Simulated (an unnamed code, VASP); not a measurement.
## HCl: VASP beside the unnamed code

```xyz
2
Lattice="-2.0765 2.8742 2.1241 2.1742 -2.8742 2.2197 2.0765 2.8742 -2.1241" Properties=species:S:1:pos:R:3 pbc="T T T"
H     0.0671    0.0000    2.9821
Cl    0.0959    0.0000    4.2633
```

Change from the starting cell: strain +0.0450 x Voigt [0, 0, 0, 0, 1, 0], atoms carried along.

Alike in both runs: task single point; functional LDA; k mesh 8 × 8 × 8; occupations gaussian, width 0.05 eV; no spin polarisation.

|  | VASP | unnamed code |
| --- | --- | --- |
| version | VASP 6.6.1 | unnamed code |
| potentials or method | VASP PAW LDA potentials, release 64 (H, Cl) | scalar-relativistic, plane waves, PAW |
| plane-wave cutoff (eV) | 520 | 420 |
| valence electrons in the cell | 8 | 8 |

The unnamed code gave:

| Property | Result |
| --- | --- |
| gap on the k mesh at the Fermi level (eV) | 4.80 |
| least direct gap on the mesh (eV) | 4.80 |
| pressure (GPa) | -0.2 |
| largest component of the traceless stress (GPa) | 1.41 |
| rms of the force components (eV/Å) | 0.267 |

Task: Which values does VASP return?

Result: gap on the k mesh at the Fermi level (eV): 4.82; least direct gap on the mesh (eV): 4.82; pressure (GPa): -0.4; largest component of the traceless stress (GPa): 1.15; rms of the force components (eV/Å): 0.209.

Atom by atom the forces differ by 0.058 eV/Å (rms over components).

A k mesh can miss the band edges.
